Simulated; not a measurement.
**WN₂: energy over the lattice constants a and c**

A grid of calculations on WN2 (P-6m2, No. 187; 3 atoms in the cell), to see where the energy is lowest and how it rises around there.

Computed with an electronic-structure code (DFT LDA, scalar-relativistic, plane waves, PAW, unless a step's input says otherwise).

15 further runs of the same task are left out: 15 set aside as unsound or not needed.

**1. The starting structure**

It takes space group P-6m2 (No. 187, hexagonal). The conventional cell has a = 2.916 Å, b = 2.916 Å, c = 3.901 Å, α = 90.00°, β = 90.00°, γ = 120.00°. Around W (site symmetry -6m2) lie 6 N at 2.09 Å. N (site symmetry 3m) has 1 N at 1.42 Å as nearest neighbours.

Coordinates:

```cif
data_structure
_symmetry_space_group_name_H-M 'P-6m2'
_symmetry_Int_Tables_number 187
_cell_length_a 2.9164
_cell_length_b 2.9164
_cell_length_c 3.9011
_cell_angle_alpha 90.000
_cell_angle_beta 90.000
_cell_angle_gamma 120.000
_cell_volume 28.74
loop_
_atom_site_label
_atom_site_type_symbol
_atom_site_symmetry_multiplicity
_atom_site_Wyckoff_symbol
_atom_site_fract_x
_atom_site_fract_y
_atom_site_fract_z
_atom_site_occupancy
W1 W 1 f 0.66667 0.33333 0.50000 1
N1 N 2 g 0.00000 0.00000 0.81825 1
```

The structure comes from the Materials Project (structure only).

**2. Quick check of gap, pressure and forces**

Contents of input.yaml:

```yaml
crystal:
  lattice:
    - [2.9164117219, 0.0, 0.0]
    - [-1.4582058609, 2.525686639, 0.0]
    - [0.0, 0.0, 3.90110873]
  atoms:
    - { symbol: W, position: [0.66666667, 0.33333333, 0.5] }
    - { symbol: "N", position: [0.0, 0.0, 0.81824904] }
    - { symbol: "N", position: [0.0, 0.0, 0.18175096] }
basis:
  ecutwfc: 520.0
kpoints:
  mp_grid: { grid: [9, 9, 6] }
hamiltonian:
  xc: lda
  pseudopotentials: { kind: paw }
scf:
  occupations: { method: gaussian, width: 0.1 }
output:
  forces: true
  stress: true
  eigenvalues: true
```

Launch:

```bash
$ dft run input.yaml --threads 1 --pin off --max-ram 2048MiB --backend cpu --events-out ev --progress --plain --runs-dir out
```

Log (excerpt; [...] marks lines left out):

```text
[...]
SCF converged after 6 iterations
Free energy (F): -10879.168793 eV
[...]
E sigma→0 (E₀):  -10879.168793 eV
Fermi energy:    17.961169 eV
[...]
--- Forces (eV/Å), atoms counted from 1 ---
  atom   1  W      0.00000000     0.00000000     0.00000000
  atom   2  N      0.00000000     0.00000000     0.09034404
  atom   3  N      0.00000000     0.00000000    -0.09034404
[...]
--- Stress (GPa, compression-positive) ---
      -12.097917       0.000000       0.000000
        0.000000     -12.097917       0.000000
        0.000000       0.000000     -14.385647
  P = ⅓ Tr σ = -12.8605 GPa (-128.605 kbar)
--- Band table (eV; the first three rows and the last of 48) ---
  k-point 0: bands = ["-57.3567", "-21.5766", "-21.3682", "-21.3682", "-3.1864", "5.6266", "6.0969", "11.2547", "11.2547", "15.2280", "15.2280", "16.1495", "18.6592", "18.6592", "20.8662", "21.5824"]
[...]
```

Wall time 4.6 s (1 thread of Arm Neoverse N1, shared host); peak memory 0.31 GiB.

From the probe: pressure -12.9 GPa, largest force 0.09 eV/Å, gap on this mesh 1.25 eV. Stress or forces are large, so a loose relaxation on a coarse mesh comes first.

**3. Rough relaxation on the coarse mesh**

Changes to input.yaml since step 2:

```diff
@@ -22 +22,6 @@
   eigenvalues: true
+relax:
+  adjacent_minimum: "off"
+  f_tol: 0.05
+  max_steps: 80
+  cell: { stress_tol: 0.5 }
```

Launch:

```bash
$ dft run input.yaml --threads 1 --pin off --max-ram 2048MiB --backend cpu --events-out ev --progress --plain --runs-dir out
```

Log:

```text
Warning: RAYON_NUM_THREADS=1 ignored (pool sized by the plan → 1); use --threads N
Engine: dft, aarch64-unknown-linux-gnu
Pseudopotentials: kind: paw
Pseudopotential: W, paw, valence charge 14, recommended cutoff 420 eV (normal), W.paw
Pseudopotential: N, paw, valence charge 5, recommended cutoff 420 eV (normal), N.paw
Functional definition: SPW92
  exchange = slater_x
  correlation = pw_c
Crystal: 3 atoms, lattice volume = 28.735 Å³
Basis set: ecut = 520 eV, 759 PW (Γ)
Bands: 16, of which v1, the nominal top of the filled ones, is band 12 counted from 1 (11 counted from 0)
Symmetry: 12 space group operations
Space group: P-6m2 (ITA 187), of the structure as read, at distance tolerance 3.1e-5 Å
k-points: 48 of 486 (time reversal used)
Non-local potential: W, projectors of the file, l = 0: 3, l = 1: 2, l = 2: 2, l = 3: 1
Non-local potential: N, projectors of the file, l = 0: 2, l = 1: 2, l = 2: 1
PAW form: soft (Blöchl's): semilocal exchange-correlation on the pseudo side does not see the compensation charge
PAW frozen core: W, regenerated for the run's functional, and the local potential with it (the file was generated under x = pbe(κ = 0.804, μ = 0.2195149727645171), c = pbe(β = 0.06672455060314922))
PAW frozen core: N, regenerated for the run's functional, and the local potential with it (the file was generated under x = pbe(κ = 0.804, μ = 0.2195149727645171), c = pbe(β = 0.06672455060314922))
PAW one-centre angular grid: W, 590 points (default); XC on 64 Gauss nodes
PAW one-centre angular grid: N, 110 points (default); XC on 64 Gauss nodes
Initial density: superposition of atomic densities (neutral atoms: chi_scale 0, normalization atom), corrected by the library's trained network
Initial wavefunctions: pseudopotential atomic-orbital guess
Functional: x = slater, c = lda
SCF iter   1: F=—  HF=-10879.188650 eV  |F-HF|=—  |Δ(HF+E_count)|=         —  Δρ=1.89e-2  dr2=1.02e-1  ethr=1.77e-3  ⟨swp⟩=5.8  Hψ=4043  notcnv=0
preconditioner: auto → none  [insulator: Δε(μ)=1.158 eV  Ē_g=11.714 eV  σ=0.100 eV  W_gap=1.00  n_scr=8 (ndim 8)  ℏωp=27.7 eV  f_vac=0.001  D(μ)=0.00/eV (n_scr^D=0)  ε∞_Penn≈6.6]
SCF iter   2: F=—  HF=-10879.171734 eV  |F-HF|=—  |Δ(HF+E_count)|=   1.69e-2  Δρ=7.43e-3  dr2=1.51e-2  ethr=4.23e-4  ⟨swp⟩=1.0  Hψ=1152  notcnv=0
SCF iter   3: F=—  HF=-10879.168834 eV  |F-HF|=—  |Δ(HF+E_count)|=   2.90e-3  Δρ=8.28e-4  dr2=1.14e-4  ethr=6.31e-5  ⟨swp⟩=2.0  Hψ=891  notcnv=0
SCF iter   4: F=—  HF=-10879.168794 eV  |F-HF|=—  |Δ(HF+E_count)|=   3.99e-5  Δρ=1.15e-4  dr2=3.51e-6  ethr=4.76e-7  ⟨swp⟩=2.3  Hψ=1164  notcnv=0
SCF iter   5: F=—  HF=-10879.168793 eV  |F-HF|=—  |Δ(HF+E_count)|=   8.27e-7  Δρ=2.95e-5  dr2=1.61e-7  ethr=1.46e-8  ⟨swp⟩=2.3  Hψ=1241  notcnv=0
SCF iter   6: F=-10879.168793 eV  HF=-10879.168793 eV  |F-HF|=5.95e-9  |Δ(HF+E_count)|=   4.57e-8  Δρ=7.30e-6  dr2=8.72e-9  ethr=4.17e-10  ⟨swp⟩=6.1  Hψ=3588  notcnv=0
SCF 1 converged in 6 iterations: F = -10879.168793 eV  dr2 = 8.72e-9
relax step   1: F+E_penalty+E_count = -10879.16879326 eV  Δ(F+E_penalty+E_count) = +0.000e0 eV  max|allowed force component| = 9.034e-2 eV/Å  Δτ_max = 0.0000 Å  P = -12.860 GPa  Ω = 28.735 Å³  (6 SCF iters, dr2 threshold 1.00e-7 eV, accepted)
Crystal: 3 atoms, lattice volume = 27.453 Å³
Basis set: ecut = 520 eV, 735 PW (Γ)
Initial density: handed on by an earlier stage of this run
Initial wavefunctions: those handed on with the density
iter 1 solved again at ethr=5.88e-5 eV; its pass at ethr=3.10e-3 eV (dr2=1.41e-2 eV) is discarded
SCF iter   1: F=—  HF=-10879.205592 eV  |F-HF|=—  |Δ(HF+E_count)|=         —  Δρ=7.10e-3  dr2=1.47e-2  ethr=5.88e-5  ⟨swp⟩=1.1  Hψ=5314  notcnv=0
preconditioner: auto → none  [insulator: Δε(μ)=1.306 eV  Ē_g=12.237 eV  σ=0.100 eV  W_gap=1.00  n_scr=8 (ndim 8)  ℏωp=28.3 eV  f_vac=0.000  D(μ)=0.00/eV (n_scr^D=0)  ε∞_Penn≈6.4]
SCF iter   2: F=—  HF=-10879.199805 eV  |F-HF|=—  |Δ(HF+E_count)|=   5.79e-3  Δρ=1.83e-3  dr2=5.58e-4  ethr=5.88e-5  ⟨swp⟩=2.0  Hψ=1132  notcnv=0
SCF iter   3: F=—  HF=-10879.199724 eV  |F-HF|=—  |Δ(HF+E_count)|=   8.08e-5  Δρ=6.30e-4  dr2=4.75e-5  ethr=2.32e-6  ⟨swp⟩=2.7  Hψ=1347  notcnv=0
SCF iter   4: F=—  HF=-10879.199725 eV  |F-HF|=—  |Δ(HF+E_count)|=   6.93e-8  Δρ=7.78e-5  dr2=5.99e-7  ethr=1.98e-7  ⟨swp⟩=1.6  Hψ=982  notcnv=0
iter 5 did not close the SCF: its close was put off for the readings that it lacked (scf_convergence_deferred on its scf_iter line)
SCF iter   5: F=-10879.199725 eV  HF=-10879.199725 eV  |F-HF|=6.57e-9  |Δ(HF+E_count)|=   1.93e-7  Δρ=1.38e-5  dr2=2.36e-8  ethr=2.49e-9  ⟨swp⟩=2.5  Hψ=1311  notcnv=0
SCF iter   6: F=-10879.199725 eV  HF=-10879.199725 eV  |F-HF|=2.82e-10  |Δ(HF+E_count)|=  4.91e-10  Δρ=1.50e-6  dr2=4.05e-10  ethr=9.85e-11  ⟨swp⟩=2.3  Hψ=2665  notcnv=0
SCF 2 converged in 6 iterations: F = -10879.199725 eV  dr2 = 4.05e-10
relax step   2: F+E_penalty+E_count = -10879.19972472 eV  Δ(F+E_penalty+E_count) = -3.093e-2 eV  max|allowed force component| = 3.481e-1 eV/Å  Δτ_max = 0.0036 Å  P = +3.276 GPa  Ω = 27.453 Å³  energy of the carried Pulay correction = +8.043e-5 eV  (6 SCF iters, dr2 threshold 3.00e-7 eV, accepted)
Crystal: 3 atoms, lattice volume = 27.760 Å³
iter 1 solved again at ethr=5.16e-6 eV; its pass at ethr=3.10e-3 eV (dr2=1.24e-3 eV) is discarded
SCF iter   1: F=—  HF=-10879.209639 eV  |F-HF|=—  |Δ(HF+E_count)|=         —  Δρ=2.15e-3  dr2=1.22e-3  ethr=5.16e-6  ⟨swp⟩=1.8  Hψ=5241  notcnv=0
preconditioner: auto → none  [insulator: Δε(μ)=1.297 eV  Ē_g=12.179 eV  σ=0.100 eV  W_gap=1.00  n_scr=8 (ndim 8)  ℏωp=28.2 eV  f_vac=0.001  D(μ)=0.00/eV (n_scr^D=0)  ε∞_Penn≈6.4]
SCF iter   2: F=—  HF=-10879.209286 eV  |F-HF|=—  |Δ(HF+E_count)|=   3.53e-4  Δρ=9.19e-4  dr2=9.69e-5  ethr=5.07e-6  ⟨swp⟩=2.0  Hψ=1075  notcnv=0
SCF iter   3: F=—  HF=-10879.209272 eV  |F-HF|=—  |Δ(HF+E_count)|=   1.45e-5  Δρ=2.74e-4  dr2=6.28e-6  ethr=4.04e-7  ⟨swp⟩=2.2  Hψ=1160  notcnv=0
iter 4 did not close the SCF: its close was put off for the readings that it lacked (scf_convergence_deferred on its scf_iter line)
SCF iter   4: F=-10879.209272 eV  HF=-10879.209272 eV  |F-HF|=1.79e-8  |Δ(HF+E_count)|=   4.73e-8  Δρ=3.07e-5  dr2=5.64e-8  ethr=2.61e-8  ⟨swp⟩=2.2  Hψ=1153  notcnv=0
iter 5 did not close the SCF: its close was put off for the readings that it lacked (scf_convergence_deferred on its scf_iter line)
SCF iter   5: F=-10879.209272 eV  HF=-10879.209272 eV  |F-HF|=2.47e-10  |Δ(HF+E_count)|=   2.51e-8  Δρ=4.38e-6  dr2=1.50e-9  ethr=2.35e-10  ⟨swp⟩=2.3  Hψ=1298  notcnv=0
SCF iter   6: F=-10879.209272 eV  HF=-10879.209272 eV  |F-HF|=1.09e-11  |Δ(HF+E_count)|=  3.89e-10  Δρ=4.14e-7  dr2=1.77e-11  ethr=6.24e-12  ⟨swp⟩=1.2  Hψ=2130  notcnv=0
SCF 3 converged in 6 iterations: F = -10879.209272 eV  dr2 = 1.77e-11
relax step   3: F+E_penalty+E_count = -10879.20927184 eV  Δ(F+E_penalty+E_count) = -9.547e-3 eV  max|allowed force component| = 1.799e-1 eV/Å  Δτ_max = 0.0021 Å  P = +0.038 GPa  Ω = 27.760 Å³  energy of the carried Pulay correction = +6.086e-5 eV  (6 SCF iters, dr2 threshold 3.00e-7 eV, accepted)
Crystal: 3 atoms, lattice volume = 27.754 Å³
iter 1 solved again at ethr=7.16e-8 eV; its pass at ethr=3.10e-3 eV (dr2=1.72e-5 eV) is discarded
SCF iter   1: F=—  HF=-10879.209783 eV  |F-HF|=—  |Δ(HF+E_count)|=         —  Δρ=4.67e-4  dr2=2.59e-5  ethr=7.16e-8  ⟨swp⟩=3.0  Hψ=5043  notcnv=0
preconditioner: auto → none  [insulator: Δε(μ)=1.295 eV  Ē_g=12.168 eV  σ=0.100 eV  W_gap=1.00  n_scr=8 (ndim 8)  ℏωp=28.2 eV  f_vac=0.000  D(μ)=0.00/eV (n_scr^D=0)  ε∞_Penn≈6.4]
SCF iter   2: F=—  HF=-10879.209775 eV  |F-HF|=—  |Δ(HF+E_count)|=   8.05e-6  Δρ=1.88e-4  dr2=2.87e-6  ethr=7.16e-8  ⟨swp⟩=2.0  Hψ=1099  notcnv=0
iter 3 did not close the SCF: its close was put off for the readings that it lacked (scf_convergence_deferred on its scf_iter line)
SCF iter   3: F=-10879.209775 eV  HF=-10879.209775 eV  |F-HF|=7.81e-9  |Δ(HF+E_count)|=   4.07e-7  Δρ=3.29e-5  dr2=6.06e-8  ethr=1.20e-8  ⟨swp⟩=2.0  Hψ=1091  notcnv=0
iter 4 did not close the SCF: its close was put off for the readings that it lacked (scf_convergence_deferred on its scf_iter line)
SCF iter   4: F=-10879.209775 eV  HF=-10879.209775 eV  |F-HF|=7.75e-10  |Δ(HF+E_count)|=   2.13e-8  Δρ=2.26e-6  dr2=1.10e-9  ethr=2.53e-10  ⟨swp⟩=2.3  Hψ=1207  notcnv=0
iter 5 did not close the SCF: its close was put off for the readings that it lacked (scf_convergence_deferred on its scf_iter line)
SCF iter   5: F=-10879.209775 eV  HF=-10879.209775 eV  |F-HF|=7.28e-12  |Δ(HF+E_count)|=  3.20e-10  Δρ=4.22e-7  dr2=1.94e-11  ethr=4.58e-12  ⟨swp⟩=2.0  Hψ=1168  notcnv=0
SCF iter   6: F=-10879.209775 eV  HF=-10879.209775 eV  |F-HF|=3.64e-12  |Δ(HF+E_count)|=  3.64e-12  Δρ=9.91e-8  dr2=6.32e-13  ethr=1.00e-12  ⟨swp⟩=1.0  Hψ=1728  notcnv=0
SCF 4 converged in 6 iterations: F = -10879.209775 eV  dr2 = 6.32e-13
relax step   4: F+E_penalty+E_count = -10879.20977454 eV  Δ(F+E_penalty+E_count) = -5.027e-4 eV  max|allowed force component| = 1.089e-1 eV/Å  Δτ_max = 0.0017 Å  P = -0.129 GPa  Ω = 27.754 Å³  energy of the carried Pulay correction = +6.121e-5 eV  (6 SCF iters, dr2 threshold 3.00e-7 eV, accepted)
Crystal: 3 atoms, lattice volume = 27.738 Å³
iter 1 solved again at ethr=1.98e-7 eV; its pass at ethr=3.10e-3 eV (dr2=4.76e-5 eV) is discarded
SCF iter   1: F=—  HF=-10879.209987 eV  |F-HF|=—  |Δ(HF+E_count)|=         —  Δρ=5.90e-4  dr2=5.37e-5  ethr=1.98e-7  ⟨swp⟩=2.4  Hψ=4787  notcnv=0
preconditioner: auto → none  [insulator: Δε(μ)=1.261 eV  Ē_g=12.174 eV  σ=0.100 eV  W_gap=1.00  n_scr=8 (ndim 8)  ℏωp=28.2 eV  f_vac=0.000  D(μ)=0.00/eV (n_scr^D=0)  ε∞_Penn≈6.4]
SCF iter   2: F=—  HF=-10879.209972 eV  |F-HF|=—  |Δ(HF+E_count)|=   1.49e-5  Δρ=2.14e-4  dr2=5.25e-6  ethr=1.98e-7  ⟨swp⟩=2.0  Hψ=1120  notcnv=0
iter 3 did not close the SCF: its close was put off for the readings that it lacked (scf_convergence_deferred on its scf_iter line)
SCF iter   3: F=-10879.209972 eV  HF=-10879.209971 eV  |F-HF|=3.46e-8  |Δ(HF+E_count)|=   8.20e-7  Δρ=3.77e-5  dr2=7.44e-8  ethr=2.19e-8  ⟨swp⟩=2.0  Hψ=1141  notcnv=0
iter 4 did not close the SCF: its close was put off for the readings that it lacked (scf_convergence_deferred on its scf_iter line)
SCF iter   4: F=-10879.209972 eV  HF=-10879.209972 eV  |F-HF|=3.04e-10  |Δ(HF+E_count)|=   3.97e-8  Δρ=4.45e-6  dr2=1.85e-9  ethr=3.10e-10  ⟨swp⟩=2.2  Hψ=1117  notcnv=0
iter 5 did not close the SCF: its close was put off for the readings that it lacked (scf_convergence_deferred on its scf_iter line)
SCF iter   5: F=-10879.209972 eV  HF=-10879.209972 eV  |F-HF|=2.18e-11  |Δ(HF+E_count)|=  2.47e-10  Δρ=6.25e-7  dr2=5.32e-11  ethr=7.72e-12  ⟨swp⟩=2.0  Hψ=1104  notcnv=0
SCF iter   6: F=-10879.209972 eV  HF=-10879.209972 eV  |F-HF|=5.46e-12  |Δ(HF+E_count)|=  3.64e-12  Δρ=1.28e-7  dr2=3.01e-12  ethr=1.00e-12  ⟨swp⟩=1.0  Hψ=2058  notcnv=0
SCF 5 converged in 6 iterations: F = -10879.209972 eV  dr2 = 3.01e-12
relax step   5: F+E_penalty+E_count = -10879.20997152 eV  Δ(F+E_penalty+E_count) = -1.970e-4 eV  max|allowed force component| = 6.823e-4 eV/Å  Δτ_max = 0.0018 Å  P = +0.008 GPa  Ω = 27.738 Å³  energy of the carried Pulay correction = +6.225e-5 eV  (6 SCF iters, dr2 threshold 3.00e-7 eV, accepted)
Initial wavefunctions: pseudopotential atomic-orbital guess (no wavefunctions were taken with the density)
iter 1 solved again at ethr=6.95e-8 eV; its pass at ethr=3.10e-3 eV (dr2=1.67e-5 eV) is discarded
SCF iter   1: F=—  HF=-10879.209927 eV  |F-HF|=—  |Δ(HF+E_count)|=         —  Δρ=1.96e-5  dr2=1.01e-8  ethr=6.95e-8  ⟨swp⟩=3.9  Hψ=6096  notcnv=0
preconditioner: auto → none  [insulator: Δε(μ)=1.262 eV  Ē_g=12.174 eV  σ=0.100 eV  W_gap=1.00  n_scr=8 (ndim 8)  ℏωp=28.2 eV  f_vac=0.000  D(μ)=0.00/eV (n_scr^D=0)  ε∞_Penn≈6.4]
SCF iter   2: F=—  HF=-10879.209924 eV  |F-HF|=—  |Δ(HF+E_count)|=   2.43e-6  Δρ=9.90e-6  dr2=2.48e-9  ethr=4.21e-11  ⟨swp⟩=2.9  Hψ=1549  notcnv=0
iter 3 did not close the SCF: its close was put off for the readings that it lacked (scf_convergence_deferred on its scf_iter line)
SCF iter   3: F=-10879.209924 eV  HF=-10879.209924 eV  |F-HF|=7.46e-11  |Δ(HF+E_count)|=   3.43e-9  Δρ=1.11e-6  dr2=1.41e-10  ethr=1.03e-11  ⟨swp⟩=2.2  Hψ=1150  notcnv=0
iter 4 did not close the SCF: its close was put off for the readings that it lacked (scf_convergence_deferred on its scf_iter line)
SCF iter   4: F=-10879.209924 eV  HF=-10879.209924 eV  |F-HF|=3.64e-12  |Δ(HF+E_count)|=  2.55e-11  Δρ=1.92e-7  dr2=6.40e-12  ethr=1.00e-12  ⟨swp⟩=2.3  Hψ=1114  notcnv=0
iter 5 did not close the SCF: its close was put off for the readings that it lacked (scf_convergence_deferred on its scf_iter line)
SCF iter   5: F=-10879.209924 eV  HF=-10879.209924 eV  |F-HF|=3.64e-12  |Δ(HF+E_count)|=  7.28e-12  Δρ=5.38e-8  dr2=5.05e-13  ethr=1.00e-12  ⟨swp⟩=1.0  Hψ=768  notcnv=0
iter 6 did not close the SCF: its close was put off for the readings that it lacked (scf_convergence_deferred on its scf_iter line)
SCF iter   6: F=-10879.209924 eV  HF=-10879.209924 eV  |F-HF|=0.00e0  |Δ(HF+E_count)|=  1.82e-12  Δρ=9.02e-9  dr2=8.51e-15  ethr=1.00e-12  ⟨swp⟩=1.0  Hψ=768  notcnv=0
SCF iter   7: F=-10879.209924 eV  HF=-10879.209924 eV  |F-HF|=0.00e0  |Δ(HF+E_count)|=  1.82e-12  Δρ=2.35e-9  dr2=8.07e-16  ethr=1.00e-12  ⟨swp⟩=1.0  Hψ=1728  notcnv=0
SCF 6 converged in 7 iterations: F = -10879.209924 eV  dr2 = 8.07e-16
relax step   6: F+E_penalty+E_count = -10879.20992409 eV  Δ(F+E_penalty+E_count) = +4.743e-5 eV  max|allowed force component| = 7.269e-4 eV/Å  Δτ_max = 0.0000 Å  P = +0.004 GPa  Ω = 27.738 Å³  stress off target by 1.21e-2 GPa  SCF on the basis re-selected at this cell (its energy is not comparable with the rows above)  (7 SCF iters)
basis re-selected at this cell: Δ(F+E_penalty+E_count) = +4.743e-5 eV, ΔP = -0.004 GPa vs the last step (what re-selecting the basis moved, of the pressure what is left beyond the Pulay correction that the steps carried, after the strain that the cell walked since its last selection, with what the two solves' SCF thresholds leave and, on support functions, any second-order correction that the steps lacked; it is no measure of the basis error at this ecutwfc). This SCF's stress stands 1.21e-2 GPa from its target on what of the cell is left free (relax.cell.stress_tol is 5.00e-1 GPa) and its largest allowed force component is 7.27e-4 eV/Å (relax.f_tol is 5.00e-2 eV/Å): within both
SCF converged after 7 iterations
Free energy (F): -10879.209924 eV
Harris-Foulkes:  -10879.209924 eV  (|F-HF|=0.00e0)
Internal energy: -10879.209924 eV  (E = F + TS)
E sigma→0 (E₀):  -10879.209924 eV
Fermi energy:    18.797052 eV
--- Per-component energies (eV) ---
  E_band       = -78.281172
  E_kinetic    = 718.207161
  E_local      = -1039.804680  (includes V_loc(G=0)·N_el)
  E_nonlocal   = 99.113763
  E_hartree    = 353.557630
  E_xc         = -385.022487
  E_vxc        = -392.210682  (∫ρ·V_xc dr)
  E_paw        = -8546.089092  (= ΣΔE_a)
  E_vpaw       = -170.701980  (= ΣTr[D̂ρ^β])
  E_aug_tail   = -0.000013  (compensation charges beyond the density's cutoff)
  E_ewald      = -2079.615447
  E_core_change = 0.443241  (= ΣΔE_core)
  E_smearing   = -0.000000  (= −TS)
  E_closure    = -0.000000  (closes the sum)
  Σ components = -10879.209924   (vs F -10879.209924, Δ=0.00e0)
--- Forces (eV/Å), atoms counted from 1 ---
  atom   1  W      0.00000000     0.00000000     0.00000000
  atom   2  N      0.00000000     0.00000000    -0.00072692
  atom   3  N      0.00000000     0.00000000     0.00072692
  max |Σ_I F_I| component: 7.77e-16 eV/Å
--- Stress (GPa, compression-positive) ---
        0.000303       0.000000       0.000000
        0.000000       0.000303       0.000000
        0.000000       0.000000       0.012148
  P = ⅓ Tr σ = 0.0043 GPa (0.043 kbar)
--- Band table (eV; the first three rows and the last of 48) ---
  k-point 0: bands = ["-56.5153", "-20.7845", "-20.5091", "-20.5091", "-2.8080", "6.3795", "6.5676", "11.8598", "11.8598", "15.9930", "15.9930", "16.8149", "19.4278", "19.4278", "21.7962", "22.5379"]
  k-point 1: bands = ["-56.5152", "-20.7961", "-20.5086", "-20.5086", "-2.5948", "4.4678", "8.6649", "12.0146", "12.0146", "15.3986", "15.3986", "16.5897", "19.9671", "19.9671", "21.9140", "22.4734"]
  k-point 2: bands = ["-56.5149", "-20.8191", "-20.5077", "-20.5077", "-2.0765", "2.8659", "10.8449", "12.4575", "12.4575", "14.3492", "14.3492", "15.7084", "20.5630", "20.5630", "22.4907", "22.6233"]
  k-point 47: bands = ["-56.4348", "-21.2417", "-21.1171", "-20.5965", "-1.3057", "4.7368", "8.9339", "10.4023", "11.7617", "14.2790", "14.4041", "18.1663", "19.9323", "20.0728", "22.5241", "24.0441"]
--- Relaxed structure (5 steps of the walk, 5 accepted, 1 SCFs on fresh bases) ---
  F+E_penalty+E_count = -10879.20992409 eV   max|allowed force component| = 7.269e-4 eV/Å   (the final SCF, on the basis selected at the relaxed cell)
  cell:  # Å, volume = 27.7379 Å³
    - [2.8778290742372157, -2.8485541315521806e-11, 0.0]
    - [-1.4389145370939382, 2.4922730860531246, 0.0]
    - [0.0, 0.0, 3.867345037235777]
  atoms:
    - { symbol: W, position: [0.6666666666666665, 0.3333333333333333, 0.4999999999999999] }
    - { symbol: N, position: [-8.635067971604497e-17, 6.167905696957429e-17, 0.8195164678387051] }
    - { symbol: N, position: [-8.635067971604497e-17, 6.167905696957429e-17, 0.1804835321612945] }
```

Run time: 34 s. Hardware: 1 thread of Arm Neoverse N1, shared host; peak memory 0.32 GiB.

The steps of the relaxation:

| step | energy from step 1 (eV/cell) | largest force component (eV/Å) | pressure (GPa) | volume (Å³) |
| --- | --- | --- | --- | --- |
| 1 | 0.0000 | 0.0903 | -12.86 | 28.74 |
| 2 | -0.0309 | 0.3481 | 3.28 | 27.45 |
| 3 | -0.0405 | 0.1799 | 0.04 | 27.76 |
| 4 | -0.0410 | 0.1089 | -0.13 | 27.75 |
| 5 | -0.0412 | 0.0007 | 0.01 | 27.74 |
| 6 | -0.0411 | 0.0007 | 0.00 | 27.74 |

Step 1 is the start. Step 6 repeats the geometry before it on a plane-wave basis chosen anew for that cell, so its energy need not be comparable with the rows above.

|  | before | after | change |
| --- | --- | --- | --- |
| a (Å) | 2.916 | 2.878 | -1.3 % |
| b (Å) | 2.916 | 2.878 | -1.3 % |
| c (Å) | 3.901 | 3.867 | -0.9 % |
| volume (Å³/atom) | 9.58 | 9.25 | -3.5 % |
| shortest distance (Å) | 1.418 | 1.396 | -1.6 % |
| space group (0.01 Å) | P-6m2 | P-6m2 | same |

The run keeps the 12 symmetry operations of the start, so it could not have lowered the symmetry.

[end of part 1 of 3]
